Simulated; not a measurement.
Crystal: CrTe2.

```xyz
3
Lattice="3.8633 0.0000 0.0000 -1.9316 3.3457 0.0000 0.0000 0.0000 6.1996" Properties=species:S:1:pos:R:3 pbc="T T T"
Te    1.9316    1.1152    4.6365
Te    0.0000    2.2305    1.5631
Cr    0.0000    0.0000    3.0998
```

The cell is a database's computed one.

Program: an electronic-structure code. Alike in all runs: potentials or basis all-electron LAPW, scalar-relativistic; cell as given; k mesh 8 × 8 × 5; smearing fermi-dirac 0.05 eV.

Task: Order these runs on this cell by their pressure, lowest first.
A. level LDA; spin collinear, ferromagnetic start; cutoff (eV) 239; basis error allowed 0.002 eV/atom
B. level PBEsol; spin off; cutoff (eV) 238; basis error allowed 0.002 eV/atom
C. level PBEsol; spin collinear, ferromagnetic start; cutoff (eV) 258; basis error allowed 0.001 eV/atom

Result: B (-8.1 GPa), A (-5.9 GPa), C (-3.8 GPa).

Caveats: this functional lacks dispersion, which binds the layers, so the pressure and a relaxed spacing across them are unreliable (some runs); a cell with one magnetic atom can't hold antiferromagnetic order, which such compounds often take (some runs).

Not every run made on this cell is shown here.

Wall-clock times with 3 atoms in the input: LDA band structure, 24 s; PBEsol single point (2 runs), 24 to 25 s each. They ran on 4 threads of Arm Neoverse V1 or Intel Xeon at 2.5 GHz (Skylake/Cascade Lake). The times give a sense of scale, and aren't a controlled comparison. The hosts were shared, and the program was a development build.
